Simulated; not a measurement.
TePt:

```
Pt Te
1.0
     1.98157    1.14406    6.66103
    -1.98157    1.14406    6.66103
     0.00000   -2.28812    6.66103
Pt Te
2 2
Direct
  0.12967 0.12967 0.12967
  0.87033 0.87033 0.87033
  0.40200 0.40200 0.40200
  0.59800 0.59800 0.59800
```

Program: an electronic-structure code. Alike in all runs: task band structure; no spin polarisation; cell as given; k mesh 8 × 8 × 8; smearing fermi-dirac 0.05 eV; basis error allowed 0.002 eV/atom.

Question: Order these runs on this cell by their pressure, lowest first.
A. level LDA; potentials or basis all-electron LAPW, scalar-relativistic; cutoff (eV) 288
B. level r2SCAN; potentials or basis all-electron LAPW, scalar-relativistic; cutoff (eV) 288
C. level PBEsol; potentials or basis all-electron LAPW, scalar-relativistic; cutoff (eV) 288
D. level PBEsol; potentials or basis all-electron LAPW, non-relativistic; cutoff (eV) 287

Answer: A (-2.8 GPa), C (-0.3 GPa), B (2.6 GPa), D (11.6 GPa).

Caveats: relativity is left out, which matters for the heavier elements (some runs).

Not every run made on this cell is shown here.

Timing: 4 timed runs behind this (inputs of 4 atoms) took 60 to 76 s of wall time each, on 2 threads of Arm Neoverse V1 or Intel Xeon Platinum 8259CL (Skylake/Cascade Lake). The hosts were shared, so the times are rough. The program was a development build.
